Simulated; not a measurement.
Input and command of a calculation (plane waves; scalar-relativistic PAW potentials unless the input names others):

```yaml
crystal:
  lattice:
    - [3.2843671164, 0.0, 0.0]
    - [0.0, 34.8747471215, 0.0]
    - [0.0, 0.0, 4.0819573385]
  atoms:
    - { symbol: P, position: [0.0, 0.9696876239, 0.5826201324] }
    - { symbol: P, position: [0.0, 0.0303123761, 0.4173798676] }
    - { symbol: P, position: [0.5, 0.0303123761, 0.0826201324] }
    - { symbol: P, position: [0.5, 0.9696876239, 0.9173798676] }
basis:
  ecutwfc: 420
kpoints:
  mp_grid: { grid: [8, 1, 6] }
hamiltonian:
  xc: pbesol
  pseudopotentials: { kind: nc }
scf:
  occupations: { method: gaussian, width: 0.05 }
  max_iter: 50
output:
  forces: true
  eigenvalues: true
  stress: true
magnetization:
  spin_polarized: true
  spin_orbit: true
```

```bash
dft run input.yaml --threads 2 --pin off --max-ram 5120MiB --backend cpu --events-out ev --progress --plain --runs-dir out
```

What will the program do with this input?

The program refuses it, because of spin-orbit coupling on scalar files and without noncollinear: true (magnetization: not typed → {"spin_polarized": true, "spin_orbit": true}; hamiltonian.pseudopotentials: not typed → {"kind": "nc"}). Without those keys it is accepted.

Abridged log:
```
Error: 2 input errors — fix all and re-run
  1. inconsistent input (magnetization.spin_orbit, magnetization.noncollinear): true requires noncollinear: true — spin–orbit coupling acts on 2-spinor wavefunctions; set both flags
  2. inconsistent input (magnetization.spin_orbit, hamiltonian.pseudopotentials.kind): true requires a fully-relativistic hamiltonian.pseudopotentials.kind (nc_fr or paw_fr), or kind: all_electron without datasets and paw, which then solves Dirac's equation on LAPW. paw_fr resolves this project's PAW files (source: dft) by j as it reads them
```